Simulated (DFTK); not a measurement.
Wanted: the native input for a DFTK 0.8.2 run.

- Task: single point
- Functional: PBE
- Potentials or basis: dojo.nc.sr.pbe.v0_4_1.standard.upf (PBE)
- Cutoff: 1088 eV
- k mesh: 7 × 7 × 7
- Occupations: fermi-dirac, width 0.05 eV
- Spin: no spin polarisation
- Valence electrons: In 13, Te 16
- SCF tolerance on the density: 1e-06

Crystal: InTe.

```
Te In
1.0
     3.88236    0.00000    0.00000
     0.00000    3.88236    0.00000
     0.00000    0.00000    3.88236
Te In
1 1
Cartesian
  1.9412 1.9412 1.9412
  0.0000 0.0000 0.0000
```

The cell comes from a database or a generator and needn't be the stable form of this composition.

One way to write it, as run:

run.jl

```julia
using DFTK
using PseudoPotentialData
using Unitful, UnitfulAtomic
using LinearAlgebra, Printf
include("save.jl")
disable_threading()

# lattice vectors are the columns
lattice = austrip(1u"Å") * [      3.882356            0.0            0.0;
                      0.0       3.882356            0.0;
                      0.0            0.0       3.882356]
symbols   = [:Te, :In]
positions = [[0.5, 0.5, 0.5],
             [0.0, 0.0, 0.0]]
pseudopotentials = PseudoFamily("dojo.nc.sr.pbe.v0_4_1.standard.upf")
elements = Dict(s => ElementPsp(s, pseudopotentials) for s in unique(symbols))
atoms    = [elements[s] for s in symbols]

build_model(lattice, positions; symmetries=true) =
    model_DFT(lattice, atoms, positions;
              functionals=PBE(),
              temperature=austrip(0.05u"eV"),
              smearing=Smearing.FermiDirac(),
              symmetries)
Ecut  = 40.0  # hartree
kgrid = [7, 7, 7]
tol   = 1e-6
to_GPa = ustrip(uconvert(u"GPa", 1u"hartree/bohr^3"))

model = build_model(lattice, positions)
basis = PlaneWaveBasis(model; Ecut, kgrid)
display(basis)
scfres = self_consistent_field(basis;
                               tol,
                               nbandsalg=AdaptiveBands(model; n_bands_converge=19))
display(scfres.energies)
@printf "Fermi level: %.6f eV\n" ustrip(auconvert(u"eV", something(scfres.εF, NaN)))
forces = compute_forces_cart(scfres)
println("Forces (eV/Å)")
for (s, f) in zip(symbols, forces)
    @printf "%-3s %12.6f %12.6f %12.6f\n" s ustrip.(auconvert.(u"eV/Å", f))...
end
stress = compute_stresses_cart(scfres)
println("Stress (GPa)")
display(round.(stress * to_GPa; digits=4))
println("Levels at the first k-point (eV): ", round.(ustrip.(auconvert.(u"eV", scfres.eigenvalues[1])); digits=4))
save_scf!(scfres; forces, stress)
```

Potentials or basis: dojo.nc.sr.pbe.v0_4_1.standard.upf (PBE).

Run with:

```sh
$ julia --threads=1 run.jl  # save.jl only writes the numbers to a file and isn't shown; printed stress counts tension as positive; times include loading and compiling
```

It gave:

```
Pressure               : 0.1 GPa
Band gap on the k mesh : none (metal or under the smearing width)
```

Wall time 92 s on 1 thread of INTEL(R) XEON(R) PLATINUM 8581C CPU @ 2.10GHz (Emerald Rapids), with other jobs on the host, peak memory 1.7 GiB.
